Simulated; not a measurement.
**LaN: the effect of functional**

LaN:

```
CELL_PARAMETERS angstrom
4.39823 0.00000 0.00000
0.00000 4.39823 0.00000
0.00000 0.00000 3.70534
ATOMIC_POSITIONS crystal
La 0.00000 0.50000 0.73851
La 0.50000 0.00000 0.26149
N 0.00000 0.00000 0.00000
N 0.50000 0.50000 0.00000
```

The cell comes from a database or a generator and needn't be the stable form of this composition.

The cell isn't the ideal one: volume scaled by 0.96.

Alike in all runs:

```yaml
Program: an electronic-structure code
Task: single point
Potentials_or_basis: built-in PAW
k_mesh: 6 × 6 × 7
Occupations: fermi-dirac, width 0.05 eV
Spin: no spin polarisation
```

One run gave: gap on the mesh 1.62 eV; pressure 0.4 GPa; largest force 0.35 eV/Å. Which functional did it use?
A. PBEsol
B. r2SCAN
C. LDA

A.

```csv
functional,cutoff,gap on the mesh (eV),pressure (GPa),largest force (eV/Å)
r2SCAN,500 eV (not typed: the program's choice for these potentials),2.01,4.0,0.53
LDA,420 eV (not typed: the program's choice for these potentials),1.62,-2.3,0.25
PBEsol,420 eV (not typed: the program's choice for these potentials),1.62,0.4,0.35
```

Caveats: odd divisions of the mesh miss points on the zone boundary, where band edges often lie, so the gap on the mesh can be too wide; spin-orbit coupling is left out, which moves the levels of the heavy elements; the PAW data sets come from PBE, with cores solved anew for the run's functional, which leaves a small shift of forces and pressure; the magnetic or orbital state may not be the lowest (some runs).

A k mesh can miss the band edges.

Wall time of the runs with 4 atoms in the input: LDA single point, 3.2 s; PBEsol single point, 4.7 s; r2SCAN single point, 11 s. They ran on one thread of Intel Xeon at 2.3 GHz. Launch command: `dft run input.yaml --threads 1 --pin off --max-ram 3584MiB --backend cpu --events-out ev --progress --plain --runs-dir out`. This isn't a like-for-like benchmark. The hosts were shared with other jobs. The program was a development build.
